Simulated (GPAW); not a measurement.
Crystal: Ti.

```xyz
2
Lattice="2.9500 0.0000 0.0000 -1.4750 2.5548 0.0000 0.0000 0.0000 4.6800" Properties=species:S:1:pos:R:3 pbc="T T T"
Ti    1.4750    0.8516    3.5100
Ti    0.0000    1.7032    1.1700
```

* Program: GPAW 26.7.0
* Task: relaxation of cell and atoms
* Functional: PBEsol
* Potentials or basis: PAW data sets generated in the run's folder for this functional
* Cutoff: 600 eV
* Basis: pw
* k mesh: 8 × 8 × 4
* Occupations: fermi-dirac, width 0.05 eV
* Spin: no spin polarisation

At the start: pressure -6.4 GPa; volume 17.64 Å³/atom.

Q: How do energy, volume and symmetry change on relaxing?

A: Over 7 steps the energy falls by 16.0 meV/atom and the volume is 16.65 Å³/atom (-5.6 %); space group P6_3/mmc (No. 194, to 0.05 Å).

Step by step:
```csv
step,energy change (eV),largest force (eV/Å),pressure (GPa),volume (Å³)
1,0.0000,0.0000,-6.41,35.27
2,-0.0159,0.0000,-4.88,34.74
3,-0.0309,0.0001,0.31,33.20
4,-0.0314,0.0000,0.01,33.28
5,-0.0316,0.0000,-0.05,33.29
6,-0.0320,0.0000,-0.11,33.31
7,-0.0319,0.0000,-0.05,33.30
```

Final structure:
```
Ti
1.0
     2.90167    0.00000    0.00000
    -1.45083    2.51292    0.00000
     0.00000    0.00000    4.56626
Ti
2
Direct
  0.66667 0.33333 0.75000
  0.33333 0.66667 0.25000
```

Caveat: the real-space grid changes only in steps as the cell moves.

The PBEsol cell relaxation behind this (2 atoms in its input) took 97 s (wall time) on one thread of Arm Neoverse V2. The host was shared, so the time is rough.
